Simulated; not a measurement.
# Cs: clamped-ion strain scan

Method: DFT PBE, scalar-relativistic, plane waves, PAW. The runs took a 420 eV cutoff, a Γ-centred 12×12×12 mesh and Gaussian smearing (0.15 eV). No spin polarisation. Energies are free energies at this smearing, counted from the undisturbed cell; pressure is positive in compression.

Reference structure (as given, not relaxed at this level; it stands at 0.1 GPa):

```yaml
crystal:
  lattice:
    - [-3.02250, 3.02250, 3.02250]
    - [3.02250, -3.02250, 3.02250]
    - [3.02250, 3.02250, -3.02250]
  atoms:
    - { symbol: Cs, position: [0.00000, 0.00000, 0.00000] }
```

The cell is strained by ε times the Voigt pattern (0, 0, 0, 0, 1, 0) (xx, yy, zz, yz, xz, xy; engineering shear) with fractional coordinates fixed. The cell is metallic on the mesh throughout.

Task: Over the sampled range (-0.0600 to 0.0525), is the undisturbed cell the lowest point?

Result: Yes, every other sampled point lies higher (or within rounding).

The scan:

```csv
ε,ΔE (meV/atom)
-0.0600,2.0
-0.0300,0.5
0.0000,0.0
0.0075,0.0
0.0150,0.1
0.0225,0.3
0.0375,0.8
0.0450,1.1
0.0525,1.5
```

Cost: 9 of the runs behind this (PBE single point) took 4.9 to 22 s of wall time each (median 16 s), on one thread of Arm Neoverse V1. Launch command: `dft run input.yaml --threads 1 --pin off --max-ram 2560MiB --backend cpu --events-out ev --progress --plain --runs-dir out`. The hosts were shared, so the times are rough. The program was a development build.
